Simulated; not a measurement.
The cell is COD entry 1539399, as deposited and not checked against the literature; nothing was relaxed. The listed cell was then made from it by scaling, straining or moving an atom.

An input for YIn3: DFT, PBEsol, all-electron LAPW, scalar-relativistic.

Command: `dft run input.yaml --threads 1 --pin off --max-ram 4096MiB --backend cpu --events-out ev --progress --plain --runs-dir out` The run took 42 s on 1 thread of Arm Neoverse V2, with other jobs on the host, peak memory 0.48 GiB.

```yaml
crystal:
  lattice:
    - [4.6152825043, 0.0, 0.0]
    - [0.0, 4.6152825043, 0.0]
    - [0.0, 0.0, 4.6152825043]
  atoms:
    - { symbol: "Y", position: [0.0, 0.0, 0.0] }
    - { symbol: In, position: [0.0, 0.5, 0.5] }
    - { symbol: In, position: [0.5, 0.0, 0.5] }
    - { symbol: In, position: [0.5, 0.5, 0.0] }
kpoints:
  mp_grid: { grid: [8, 8, 8] }
  band_path:
    path:
      - [0.0, 0.0, 0.0]
      - [0.0, 0.5, 0.0]
      - [0.5, 0.5, 0.0]
      - [0.0, 0.0, 0.0]
      - [0.5, 0.5, 0.5]
      - [0.0, 0.5, 0.0]
      - [0.5, 0.5, 0.5]
      - [0.5, 0.5, 0.0]
    npoints: 5
scf:
  occupations: { method: fermi_dirac, width: 0.08 }
hamiltonian:
  xc: pbesol
  pseudopotentials: { kind: all_electron, lapw: { basis_error: 0.001 } }
output:
  forces: true
  stress: true
  eigenvalues: true
```

Set-up and iterations as logged by the program (the results part is left out, to be predicted):

```
LAPW: plane waves up to 6.822 Å⁻¹, error target 1.0e-3 eV per atom; small_component_spin mean_spin; Y in spheres of 1.632 Å, 21 of its electrons in bands, Dirac shells []; In in spheres of 1.632 Å, 21 of its electrons in bands, Dirac shells []
Engine: dft
Pseudopotentials: kind: all_electron
Pseudopotential: Y, LAPW, valence charge 21, Koelling and Harmon's equation, gaussian nucleus
Pseudopotential: In, LAPW, valence charge 21, Koelling and Harmon's equation, gaussian nucleus
Functional definition: PBEsol
  exchange = pbesol_x
  correlation = pbesol_c
Crystal: 4 atoms, lattice volume = 98.309 Å³
Basis set: ecut = 177.2953577570134 eV, 515 PW (Γ), exchange–correlation at level 2
Bands: 51, of which v1, the nominal top of the filled ones, is band 42 counted from 1 (41 counted from 0)
Symmetry: 48 space group operations
Space group: Pm-3m (ITA 221), of the structure as read, at distance tolerance 4.6e-5 Å
k-points: 35 of 512
Non-local potential: Y, projectors of the file, none
Non-local potential: In, projectors of the file, none
Initial density: superposition of atomic densities (chi_scale 0.1, normalization cell, long waves kept (reshape's long-wave potential 0.00 eV rms))
Initial wavefunctions: plane waves of lowest kinetic energy (no species holds an atomic orbital)
Functional: x = pbesol(κ = 0.804, μ = 0.12345679012345678), c = pbesol(β = 0.046)
iter 1 solved again at ethr=3.63e-4 eV; its pass at ethr=1.00e-1 eV (dr2=3.05e-1 eV) is discarded
SCF iter   1: F=—  HF=-571988.721259 eV  |F-HF|=—  |Δ(HF+E_count)|=         —  Δρ=1.11e-2  dr2=3.05e-1  ethr=3.63e-4  ⟨swp⟩=2.8  Hψ=11374  notcnv=0
SCF iter   2: F=—  HF=-571988.444030 eV  |F-HF|=—  |Δ(HF+E_count)|=   2.77e-1  Δρ=6.68e-3  dr2=9.36e-2  ethr=3.63e-4  ⟨swp⟩=2.0  Hψ=5696  notcnv=0
SCF iter   3: F=—  HF=-571988.411665 eV  |F-HF|=—  |Δ(HF+E_count)|=   3.24e-2  Δρ=4.79e-3  dr2=5.41e-2  ethr=1.11e-4  ⟨swp⟩=2.0  Hψ=5498  notcnv=0
SCF iter   4: F=—  HF=-571988.397505 eV  |F-HF|=—  |Δ(HF+E_count)|=         —  Δρ=2.15e-3  dr2=1.11e-2  ethr=6.44e-5  ⟨swp⟩=2.0  Hψ=5501  notcnv=0
the basis was enlarged: its passes take 124.2 KiB over the memory plan, 1 of 1 planned eigensolver slots
iter 5 solved again at ethr=7.17e-7 eV; its pass at ethr=1.32e-5 eV (dr2=6.03e-4 eV) is discarded
SCF iter   5: F=—  HF=-571988.394763 eV  |F-HF|=—  |Δ(HF+E_count)|=   2.74e-3  Δρ=4.88e-4  dr2=6.02e-4  ethr=7.17e-7  ⟨swp⟩=2.0  Hψ=9170  notcnv=0
SCF iter   6: F=—  HF=-571988.394492 eV  |F-HF|=—  |Δ(HF+E_count)|=   2.71e-4  Δρ=2.36e-4  dr2=8.63e-5  ethr=7.17e-7  ⟨swp⟩=2.0  Hψ=5498  notcnv=0
SCF iter   7: F=—  HF=-571988.394444 eV  |F-HF|=—  |Δ(HF+E_count)|=   4.86e-5  Δρ=1.22e-4  dr2=1.83e-5  ethr=1.03e-7  ⟨swp⟩=2.0  Hψ=5500  notcnv=0
SCF iter   8: F=—  HF=-571988.394449 eV  |F-HF|=—  |Δ(HF+E_count)|=   5.67e-6  Δρ=4.03e-5  dr2=5.65e-6  ethr=2.18e-8  ⟨swp⟩=2.3  Hψ=5508  notcnv=0
SCF iter   9: F=—  HF=-571988.394448 eV  |F-HF|=—  |Δ(HF+E_count)|=   1.46e-6  Δρ=1.45e-5  dr2=5.57e-7  ethr=6.73e-9  ⟨swp⟩=2.0  Hψ=5498  notcnv=0
SCF iter  10: F=—  HF=-571988.394448 eV  |F-HF|=—  |Δ(HF+E_count)|=   8.65e-8  Δρ=7.26e-6  dr2=1.24e-7  ethr=6.63e-10  ⟨swp⟩=2.0  Hψ=5498  notcnv=0
SCF iter  11: F=-571988.394448 eV  HF=-571988.394448 eV  |F-HF|=4.66e-9  |Δ(HF+E_count)|=   6.64e-9  Δρ=1.41e-6  dr2=3.67e-9  ethr=1.47e-10  ⟨swp⟩=2.0  Hψ=5498  notcnv=0
```

Problem. What pressure will this run report?

Solution. -1.83 GPa (positive in compression).

Problem. Is there a band gap?

Solution. none: bands cross the Fermi level, a metal.
